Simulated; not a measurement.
**Al2O3 with Br replacing O: gradients before and after relaxing the atoms**

Start: a supercell of Al2O3 (space group Pbcn) built from a computed structure from the Materials Project (it need not be an observed phase), with all atoms left at the host's positions.

```yaml
crystal:
  lattice:
    - [0.00000, 4.84693, 4.98540]
    - [7.08994, 0.00000, 4.98540]
    - [7.08994, 4.84693, 0.00000]
  atoms:
    - { symbol: Al, position: [0.94614, 0.08438, 0.30602] }
    - { symbol: Al, position: [0.44614, 0.58438, 0.80602] }
    - { symbol: Al, position: [0.05602, 0.41347, 0.19614] }
    - { symbol: Al, position: [0.55602, 0.91347, 0.69614] }
    - { symbol: Al, position: [0.33438, 0.19614, 0.91347] }
    - { symbol: Al, position: [0.83438, 0.69614, 0.41347] }
    - { symbol: Al, position: [0.16347, 0.80602, 0.08438] }
    - { symbol: Al, position: [0.66347, 0.30602, 0.58438] }
    - { symbol: Al, position: [0.55386, 0.41562, 0.19398] }
    - { symbol: Al, position: [0.05386, 0.91562, 0.69398] }
    - { symbol: Al, position: [0.44398, 0.08653, 0.30386] }
    - { symbol: Al, position: [0.94398, 0.58653, 0.80386] }
    - { symbol: Al, position: [0.16562, 0.30386, 0.58653] }
    - { symbol: Al, position: [0.66562, 0.80386, 0.08653] }
    - { symbol: Al, position: [0.33653, 0.69398, 0.41562] }
    - { symbol: Al, position: [0.83653, 0.19398, 0.91562] }
    - { symbol: Br, position: [0.77750, 0.32448, 0.32952] }
    - { symbol: O, position: [0.27750, 0.82448, 0.82952] }
    - { symbol: O, position: [0.07952, 0.31850, 0.02750] }
    - { symbol: O, position: [0.57952, 0.81850, 0.52750] }
    - { symbol: O, position: [0.07448, 0.52750, 0.31850] }
    - { symbol: O, position: [0.57448, 0.02750, 0.81850] }
    - { symbol: O, position: [0.56850, 0.32952, 0.82448] }
    - { symbol: O, position: [0.06850, 0.82952, 0.32448] }
    - { symbol: O, position: [0.72250, 0.17552, 0.17048] }
    - { symbol: O, position: [0.22250, 0.67552, 0.67048] }
    - { symbol: O, position: [0.42048, 0.18150, 0.47250] }
    - { symbol: O, position: [0.92048, 0.68150, 0.97250] }
    - { symbol: O, position: [0.42552, 0.97250, 0.18150] }
    - { symbol: O, position: [0.92552, 0.47250, 0.68150] }
    - { symbol: O, position: [0.93150, 0.17048, 0.67552] }
    - { symbol: O, position: [0.43150, 0.67048, 0.17552] }
    - { symbol: O, position: [0.14970, 0.10030, 0.89970] }
    - { symbol: O, position: [0.64970, 0.60030, 0.39970] }
    - { symbol: O, position: [0.35030, 0.39970, 0.10030] }
    - { symbol: O, position: [0.85030, 0.89970, 0.60030] }
    - { symbol: O, position: [0.85030, 0.89970, 0.10030] }
    - { symbol: O, position: [0.35030, 0.39970, 0.60030] }
    - { symbol: O, position: [0.14970, 0.10030, 0.39970] }
    - { symbol: O, position: [0.64970, 0.60030, 0.89970] }
```

Atoms are numbered from 1 in the order listed; like atoms form one site, named after its first atom.

The numbers come from a DFT calculation (PBE, plane waves and PAW, scalar-relativistic, 420 eV cutoff, Γ-centred 3×3×3 k-points, Fermi–Dirac smearing 0.01 eV, cell charge +1).

The largest force at the start is 15 eV/Å. Relaxing the ions at fixed cell moves them by 0.402 Å at most (atom 9, Al) and 0.116 Å rms.

```json
{"site": "Al1", "atom": "1", "moved (Å)": "0.229", "first shell before": "5 O at 1.87–1.99 Å, 1 Br at 2.03 Å", "first shell after": "5 O at 1.80–2.02 Å, 1 Br at 2.33 Å", "V_zz before (10²¹ V/m²)": "1.09", "η before": "0.18"}
{"site": "Al2", "atom": "2", "moved (Å)": "0.109", "first shell before": "6 O at 1.87–2.03 Å", "first shell after": "6 O at 1.86–2.04 Å", "V_zz before (10²¹ V/m²)": "1.23", "η before": "0.71"}
{"site": "Al5", "atom": "5", "moved (Å)": "0.074", "first shell before": "6 O at 1.87–2.03 Å", "first shell after": "6 O at 1.83–2.06 Å", "V_zz before (10²¹ V/m²)": "1.50", "η before": "0.70"}
{"site": "Al6", "atom": "6", "moved (Å)": "0.005", "first shell before": "6 O at 1.87–2.03 Å", "first shell after": "6 O at 1.84–2.12 Å", "V_zz before (10²¹ V/m²)": "1.27", "η before": "0.61"}
{"site": "Al8", "atom": "8", "moved (Å)": "0.366", "first shell before": "5 O at 1.87–2.03 Å, 1 Br at 1.93 Å", "first shell after": "5 O at 1.76–1.94 Å, 1 Br at 2.22 Å", "V_zz before (10²¹ V/m²)": "1.44", "η before": "0.89"}
{"site": "Al9", "atom": "9", "moved (Å)": "0.402", "first shell before": "5 O at 1.87–2.03 Å, 1 Br at 1.89 Å", "first shell after": "4 O at 1.76–2.04 Å, 1 Br at 2.22 Å; also 1 O at 2.34 Å", "V_zz before (10²¹ V/m²)": "-2.71", "η before": "0.56"}
{"site": "Br", "atom": "17", "moved (Å)": "0.099", "first shell before": "4 Al at 1.89–2.03 Å", "first shell after": "4 Al at 2.22–2.33 Å", "V_zz before (10²¹ V/m²)": "-7.19", "η before": "0.66"}
{"site": "O19", "atom": "19", "moved (Å)": "0.017", "first shell before": "4 Al at 1.89–2.03 Å", "first shell after": "4 Al at 1.87–2.02 Å", "V_zz before (10²¹ V/m²)": "-4.25", "η before": "0.49"}
{"site": "O21", "atom": "21", "moved (Å)": "0.098", "first shell before": "4 Al at 1.89–2.03 Å", "first shell after": "4 Al at 1.89–2.12 Å; also 1 Al at 2.61 Å", "V_zz before (10²¹ V/m²)": "-3.88", "η before": "0.38"}
{"site": "O22", "atom": "22", "moved (Å)": "0.028", "first shell before": "4 Al at 1.89–2.03 Å", "first shell after": "4 Al at 1.86–2.05 Å", "V_zz before (10²¹ V/m²)": "-4.11", "η before": "0.20"}
{"site": "O25", "atom": "25", "moved (Å)": "0.089", "first shell before": "4 Al at 1.89–2.03 Å", "first shell after": "4 Al at 1.84–2.34 Å", "V_zz before (10²¹ V/m²)": "-3.82", "η before": "0.09"}
{"site": "O27", "atom": "27", "moved (Å)": "0.066", "first shell before": "4 Al at 1.89–2.03 Å", "first shell after": "4 Al at 1.91–2.04 Å", "V_zz before (10²¹ V/m²)": "-3.29", "η before": "0.42"}
{"site": "O31", "atom": "31", "moved (Å)": "0.051", "first shell before": "4 Al at 1.89–2.03 Å", "first shell after": "4 Al at 1.88–2.03 Å", "V_zz before (10²¹ V/m²)": "-3.64", "η before": "0.35"}
{"site": "O32", "atom": "32", "moved (Å)": "0.072", "first shell before": "4 Al at 1.89–2.03 Å", "first shell after": "4 Al at 1.84–2.01 Å", "V_zz before (10²¹ V/m²)": "-4.15", "η before": "0.06"}
{"site": "O34", "atom": "34", "moved (Å)": "0.097", "first shell before": "4 Al at 1.87–1.97 Å", "first shell after": "4 Al at 1.84–2.06 Å", "V_zz before (10²¹ V/m²)": "-1.93", "η before": "0.50"}
{"site": "O36", "atom": "36", "moved (Å)": "0.054", "first shell before": "4 Al at 1.87–1.97 Å", "first shell after": "4 Al at 1.88–1.99 Å", "V_zz before (10²¹ V/m²)": "-3.16", "η before": "0.31"}
```

(1) What are V_zz and η after the relaxation?

Results:

(1) 

```json
{"site": "Al1", "atom": "1", "V_zz after": "1.39", "η after": "0.73", "change of V_zz": "+0.30"}
{"site": "Al2", "atom": "2", "V_zz after": "1.98", "η after": "0.22", "change of V_zz": "+0.75"}
{"site": "Al5", "atom": "5", "V_zz after": "1.12", "η after": "0.98", "change of V_zz": "-0.38"}
{"site": "Al6", "atom": "6", "V_zz after": "2.07", "η after": "0.47", "change of V_zz": "+0.80"}
{"site": "Al8", "atom": "8", "V_zz after": "-1.23", "η after": "0.72", "change of V_zz": "–"}
{"site": "Al9", "atom": "9", "V_zz after": "-3.10", "η after": "0.99", "change of V_zz": "-0.39"}
{"site": "Br", "atom": "17", "V_zz after": "-12.44", "η after": "0.18", "change of V_zz": "-5.25"}
{"site": "O19", "atom": "19", "V_zz after": "-3.47", "η after": "0.49", "change of V_zz": "+0.78"}
{"site": "O21", "atom": "21", "V_zz after": "-3.23", "η after": "0.40", "change of V_zz": "+0.65"}
{"site": "O22", "atom": "22", "V_zz after": "-3.95", "η after": "0.72", "change of V_zz": "+0.16"}
{"site": "O25", "atom": "25", "V_zz after": "-4.50", "η after": "0.83", "change of V_zz": "-0.68"}
{"site": "O27", "atom": "27", "V_zz after": "-5.10", "η after": "0.27", "change of V_zz": "-1.81"}
{"site": "O31", "atom": "31", "V_zz after": "-4.42", "η after": "0.28", "change of V_zz": "-0.78"}
{"site": "O32", "atom": "32", "V_zz after": "4.04", "η after": "0.69", "change of V_zz": "–"}
{"site": "O34", "atom": "34", "V_zz after": "-4.44", "η after": "0.23", "change of V_zz": "-2.51"}
{"site": "O36", "atom": "36", "V_zz after": "-1.98", "η after": "0.21", "change of V_zz": "+1.18"}
```

The largest change of V_zz along a kept axis is on Br, from -7.19 to -12.44. In per cent, |V_zz| changes by -25 to +64 on Al, +73 on Br, -37 to +131 on O (all sites that start above 0.5, bar those whose gradient vanishes or changes sign or whose main axis turns by over 40°). Where |V_zz| stays above 0.1 and the axes keep their order, η moves most on Al1, from 0.18 to 0.73. On O19, O22, O21, O25, O31, O28, O40, O39 and 2 more sites (not all in the table) V_xx and V_yy change places (or their axes turn by over 50°), so the two values of η hide a larger change. On O32, Al8, Al11, Al14 (not all in the table) the largest principal value lies along another axis in the second run, so the two V_zz can't be compared directly. The table leaves out 24 of the 40 sites, with |V_zz| up to 4.40; their tensors move by 2.46 at most along any direction. The statements above cover all sites. The host's own positions weren't relaxed first, so part of the change far from the defect can be the host's relaxation.

The defect repeats with the cell of 40 atoms, so it feels its images: sites between two images don't show the values beside a lone defect, and zeros or small values of η there can come from the images' arrangement. Al and O carry a gradient in the pure host already, so the values there aren't the defect's effect alone. A uniform background compensates the cell's charge.
Before: The cell keeps the host's lattice, where the PBE pressure is 17 GPa (in a charged cell this depends on the convention for the mean potential). The neighbours have not yet relaxed around the defect (largest force 15 eV/Å), so the values at and beside it are those of a strained start, not of the defect in a real crystal.
After: The cell keeps the host's lattice, where the PBE pressure is 14 GPa (in a charged cell this depends on the convention for the mean potential).

Of two timed runs behind this (inputs of 40 atoms), the shorter needed 1.9 min of wall time and the longer 7.7 min, on one thread of Arm Neoverse V2. Launch command: `dft run input.yaml --threads 1 --pin off --max-ram 3072MiB --backend cpu --events-out ev --progress --plain --runs-dir out`. The machines were shared, and the program was a development build.
